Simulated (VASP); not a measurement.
# BN (Fmm2) in VASP: further runs, part 2 of 2

VASP 6.6.1. Earlier steps stand in the parts before.

**3. Single point, LDA**

This run uses another cell than the first one, of the same volume but with other edges.

INCAR reads:

```
ALGO = Normal ; EDIFF = 1E-7
ENCUT = 520 ; ISIF = 2
ISMEAR = 0 ; LASPH = True
LCHARG = False ; LREAL = False
LWAVE = False ; NBANDS = 11
NELM = 80 ; PREC = Accurate
SIGMA = 0.05
```

KPOINTS reads:

```
k-points
0
Gamma
  12 12 12
```

POSCAR reads:

```
BN
1.0
    0.0000000000      3.7652148384      1.8666808437
    1.3482798077      0.0000000000      1.8666808437
    1.3482798077      3.7652148384      0.0000000000
B N
1 1
Direct
    0.0000486500      0.0000486500      0.9999513500
    0.6666513400      0.6666513400      0.3333486600
```

Potentials or basis: VASP PAW LDA potentials, release 64 (B, N).

Started as:

```
> cat potpaw_LDA.64/B/POTCAR potpaw_LDA.64/N/POTCAR > POTCAR
> mpirun -np 1 vasp_std > vasp.out
```

OUTCAR:

```text
EDIFF = 1E-7
   ENCUT = 520
   ISIF = 2
   ISMEAR = 0
   LASPH = True
   LREAL = False
   NELM = 80
   PREC = Accurate

 ion  position               nearest neighbor table
   1  0.000  0.000  1.000-   2 1.24   2 1.48   2 1.48
   2  0.667  0.667  0.333-   1 1.24   1 1.48   1 1.48

  LATTYP: Found a face centered orthorhombic cell.
 ALAT       =     2.6965596154
 B/A-ratio  =     1.3844906918
 C/A-ratio  =     2.7926064137

  Lattice vectors:

 A1 = (   0.0000000000,   3.7652148384,   1.8666808437)
 A2 = (  -1.3482798077,   3.7652148384,   0.0000000000)
 A3 = (  -1.3482798077,   0.0000000000,   1.8666808437)

Analysis of symmetry for initial positions (statically):
=====================================================================
 Subroutine PRICEL returns:
 Original cell was already a primitive cell.

 Routine SETGRP: Setting up the symmetry group for a
 face centered orthorhombic supercell.

 Subroutine GETGRP returns: Found  4 space group operations
 (whereof  4 operations were pure point group operations)
 out of a pool of  8 trial point group operations.

The static configuration has the point symmetry C_2v.

Analysis of symmetry for dynamics (positions and initial velocities):
=====================================================================
 Subroutine PRICEL returns:
 Original cell was already a primitive cell.

 Routine SETGRP: Setting up the symmetry group for a
 face centered orthorhombic supercell.

 Subroutine GETGRP returns: Found  4 space group operations
 (whereof  4 operations were pure point group operations)
 out of a pool of  8 trial point group operations.

The dynamic configuration has the point symmetry C_2v.

 Subroutine INISYM returns: Found  4 space group operations
 (whereof  4 operations are pure point group operations),
 and found     1 'primitive' translations

----------------------------------------------------------------------------------------

[... 119 lines left out ...]
   AEXX    =    0.0000 exact exchange contribution
   IVDW    =     0    specifies the selected vdW correction
   LEPSILON=     F    determine dielectric tensor
   LRPA    =     F    only Hartree local field effects (RPA)
 non-spin polarized calculation
 Gauss-broadening in eV      SIGMA  =   0.05
  energy-cutoff  :      520.00
  volume of cell :       18.95
 maximum number of plane-waves:       524
   NGX = 15   NGY =  9   NGZ = 15

 number of electron       8.0000000 magnetization

 Free energy of the ion-electron system (eV)
  ---------------------------------------------------
  ext. energy  EPLUGINS =         0.00000000
  ---------------------------------------------------
  free energy    TOTEN  =       -17.93329785 eV

  energy without entropy =      -17.93329785  energy(sigma->0) =      -17.93329785

 E-fermi :   2.5038     XC(G=0):  -9.9353

 val. band max:        2.2245455413   @ k =   0.5000   0.5000   0.0000
 cond. band min:       5.7856216685   @ k =   0.0000   0.0000   0.0000
 fundamental gap:      3.5610761272
 Fermi energy:         2.5038231684

 k-point     1 :       0.0000    0.0000    0.0000
  band No.  band energies     occupation
      1     -16.5775      2.00000
      2      -3.7429      2.00000
      3       0.4480      2.00000
      4       0.6271      2.00000
      5       5.7856      0.00000
      6      11.8639      0.00000
      7      13.2893      0.00000
      8      15.2900      0.00000
      9      23.2025      0.00000
     10      25.2365      0.00000
     11      29.9914      0.00000
[... 309 lines left out ...]
 k-point    24 :      -0.4167    0.1667    0.0000
  band No.  band energies     occupation
      1     -13.1935      2.00000
      2      -7.5047      2.00000
      3      -2.6560      2.00000
      4       0.3539      2.00000
      5       6.7813      0.00000
      6      13.6646      0.00000
      7      16.0398      0.00000
      8      17.4609      0.00000
      9      18.9058      0.00000
     10      21.2887      0.00000
     11      24.7730      0.00000

 [... further k-points ...]

------------------------ aborting loop because EDIFF is reached ----------------------------------------

  FORCE on cell =-STRESS in cart. coord.  units (eV):
  Direction    XX          YY          ZZ          XY          YZ          ZX
  --------------------------------------------------------------------------------------
  -------------------------------------------------------------------------------------
  Total       -4.2764269     -0.2115903     17.2668877      0.0000000      0.0000000      0.0000000
  in kB     -361.5112195    -17.8869584   1459.6703577      0.0000000      0.0000000      0.0000000
  external PRESSURE =     360.0907266 kB  Pullay stress =       0.0000000 kB

 VOLUME and BASIS-vectors are now :
 -----------------------------------------------------------------------------
  energy-cutoff  :      520.00
  volume of cell :       18.95
      direct lattice vectors                 reciprocal lattice vectors
     0.000000000  3.765214838  1.866680844    -0.370842905  0.132794547  0.267855109
     1.348279808  0.000000000  1.866680844     0.370842905 -0.132794547  0.267855109
     1.348279808  3.765214838  0.000000000     0.370842905  0.132794547 -0.267855109

 POSITION                                       TOTAL-FORCE (eV/Angst)
 -----------------------------------------------------------------------------------
      1.34828      3.76521      0.00018         0.000000      0.000000      7.092987
      1.34828      3.76521      2.48885         0.000000      0.000000     -7.092987
 -----------------------------------------------------------------------------------
    total drift:                                0.000001      0.000004     -0.000102

  FREE ENERGIE OF THE ION-ELECTRON SYSTEM (eV)
  ---------------------------------------------------
  free  energy   TOTEN  =       -17.9332978483 eV

  energy  without entropy=      -17.9332978483  energy(sigma->0) =      -17.93329785
```

stdout:

```text
POSCAR found type information on POSCAR B N
 POSCAR found :  2 types and       2 ions
 scaLAPACK will be used
 LDA part: xc-table for (Slater(with rela. corr.)+CA(PZ))
 , standard interpolation
 POSCAR, INCAR and KPOINTS ok, starting setup
 FFT: planning ... GRIDC
 FFT: planning ... GRID_SOFT
 FFT: planning ... GRID
 WAVECAR not read
 entering main loop
```

Wall time 19 s (1 thread of Intel Xeon 6975P-C (Granite Rapids), shared host); peak memory 0.17 GiB.

Results:

```yaml
Free_energy: -17.9333 eV
Pressure: 36.0 GPa
Largest_force: 7.093 eV/Å
Band_gap_on_the_k_mesh: 3.56 eV, indirect (least direct gap 4.69 eV)
```

Forces on the atoms (eV/Å):
```
B    0.000  0.000  7.093
N    0.000  0.000 -7.093
```

Stress tensor (GPa, compression positive):
```
-36.15   0.00   0.00
  0.00  -1.79   0.00
  0.00   0.00 145.97
```

Levels at points of the mesh, in eV from the valence-band top:
| k point | band 2 | band 3 | band 4 | band 5 | band 6 | band 7 |
| --- | --- | --- | --- | --- | --- | --- |
| (0.00, 0.00, 0.00) | -5.97 | -1.78 | -1.60 | 3.56 | 9.64 | 11.06 |
| (0.50, 0.00, 0.00) | -10.10 | -3.23 | -2.28 | 4.08 | 11.28 | 13.08 |
| (0.50, 0.50, 0.00) | -8.77 | -6.95 | 0.00 | 5.33 | 6.20 | 13.30 |
| (0.50, 0.00, 0.50) | -7.06 | -1.74 | -1.61 | 7.82 | 9.52 | 9.59 |
| (0.00, 0.50, 0.50) | -8.69 | -6.97 | -0.40 | 4.35 | 6.20 | 13.43 |

Caveat: the pressure on the cell as given is tens of GPa; forces of over 1 eV/Å show positions far from the minimum, so gaps and moduli don't describe the material at rest.

**4. Single point, LDA**

This run uses another cell than the first one, of the same volume but with other edges.

INCAR reads:

```
ALGO = Normal
EDIFF = 1E-6
ENCUT = 520
GGA = CA
ISIF = 2
ISMEAR = 0
LASPH = T
LCHARG = F
LREAL = F
LWAVE = F
NBANDS = 11
NELM = 80
PREC = Accurate
SIGMA = 0.05
```

KPOINTS is that of step 3.

POSCAR reads:

```
BN
1.0
    0.0000000000      3.5432028194      2.1079367140
    1.2687798761      0.0000000000      2.1079367140
    1.2687798761      3.5432028194      0.0000000000
B N
1 1
Direct
    0.0000486500      0.0000486500      0.9999513500
    0.6666513400      0.6666513400      0.3333486600
```

Potentials or basis: VASP PAW LDA potentials, release 64 (B, N).

Started as:

```
> cat potpaw_LDA.64/B/POTCAR potpaw_LDA.64/N/POTCAR > POTCAR
> mpirun -np 1 vasp_std > vasp.out
```

OUTCAR:

```text
EDIFF = 1E-6
   ENCUT = 520
   GGA = CA
   ISIF = 2
   ISMEAR = 0
   LASPH = T
   LREAL = F
   NELM = 80
   PREC = Accurate

 ion  position               nearest neighbor table
   1  0.000  0.000  1.000-   2 1.41   2 1.45   2 1.45
   2  0.667  0.667  0.333-   1 1.41   1 1.45   1 1.45

  LATTYP: Found a face centered orthorhombic cell.
 ALAT       =     2.5375597522
 B/A-ratio  =     1.6613888301
 C/A-ratio  =     2.7926064136

  Lattice vectors:

[... 521 lines left out ...]

 [... further k-points ...]

------------------------ aborting loop because EDIFF is reached ----------------------------------------

  FORCE on cell =-STRESS in cart. coord.  units (eV):
  Direction    XX          YY          ZZ          XY          YZ          ZX
  --------------------------------------------------------------------------------------
  -------------------------------------------------------------------------------------
  Total       -1.4528700     -0.1743384      2.0603910      0.0000000      0.0000000      0.0000000
  in kB     -122.8195446    -14.7378368    174.1768215      0.0000000      0.0000000      0.0000000
  external PRESSURE =      12.2064800 kB  Pullay stress =       0.0000000 kB

 VOLUME and BASIS-vectors are now :
 -----------------------------------------------------------------------------
  energy-cutoff  :      520.00
  volume of cell :       18.95
      direct lattice vectors                 reciprocal lattice vectors
     0.000000000  3.543202819  2.107936714    -0.394079390  0.141115264  0.237198772
     1.268779876  0.000000000  2.107936714     0.394079390 -0.141115264  0.237198772
     1.268779876  3.543202819  0.000000000     0.394079390  0.141115264 -0.237198772

 POSITION                                       TOTAL-FORCE (eV/Angst)
 -----------------------------------------------------------------------------------
      1.26878      3.54320      0.00021         0.000000      0.000000      0.634070
      1.26878      3.54320      2.81052         0.000000      0.000000     -0.634070
 -----------------------------------------------------------------------------------
    total drift:                                0.000001      0.000002     -0.000357

  FREE ENERGIE OF THE ION-ELECTRON SYSTEM (eV)
  ---------------------------------------------------
  free  energy   TOTEN  =       -19.2436912971 eV

  energy  without entropy=      -19.2436912971  energy(sigma->0) =      -19.24369130
```

OSZICAR:

```text
N       E                     dE             d eps       ncg     rms          rms(c)
DAV:   1     0.120454081378E+02    0.12045E+02   -0.45584E+03  6272   0.672E+02
DAV:   2    -0.206360896624E+02   -0.32681E+02   -0.31515E+02  7297   0.151E+02
DAV:   3    -0.213628958783E+02   -0.72681E+00   -0.72564E+00  7656   0.202E+01
DAV:   4    -0.213649360838E+02   -0.20402E-02   -0.20401E-02  6794   0.128E+00
DAV:   5    -0.213649467353E+02   -0.10651E-04   -0.10651E-04  7629   0.775E-02    0.797E+00
DAV:   6    -0.195214097698E+02    0.18435E+01   -0.59112E+00  6625   0.133E+01    0.354E+00
DAV:   7    -0.193072352788E+02    0.21417E+00   -0.22088E-01  7292   0.329E+00    0.211E+00
DAV:   8    -0.192440925551E+02    0.63143E-01   -0.15808E-01  7111   0.235E+00    0.243E-01
DAV:   9    -0.192436784132E+02    0.41414E-03   -0.27978E-03  6808   0.430E-01    0.139E-01
DAV:  10    -0.192436872612E+02   -0.88481E-05   -0.22294E-04  7151   0.129E-01    0.223E-02
DAV:  11    -0.192436907069E+02   -0.34457E-05   -0.12372E-05  7196   0.236E-02    0.165E-02
DAV:  12    -0.192436912971E+02   -0.59014E-06   -0.25971E-06  6928   0.103E-02
   1 F= -.19243691E+02 E0= -.19243691E+02  d E =-.667777E-14
```

It took 17 s on 1 thread of Intel Xeon 6975P-C (Granite Rapids), shared host; peak memory 0.16 GiB.

Results:

```
Free energy            : -19.2437 eV
Pressure               : 1.2 GPa
Largest force          : 0.634 eV/Å
Band gap on the k mesh : 3.89 eV, indirect (least direct gap 4.45 eV)
```

Forces on the atoms (eV/Å):
```
B    0.000  0.000  0.634
N    0.000  0.000 -0.634
```

Stress tensor (GPa, compression positive):
```
-12.28   0.00   0.00
  0.00  -1.47   0.00
  0.00   0.00  17.42
```
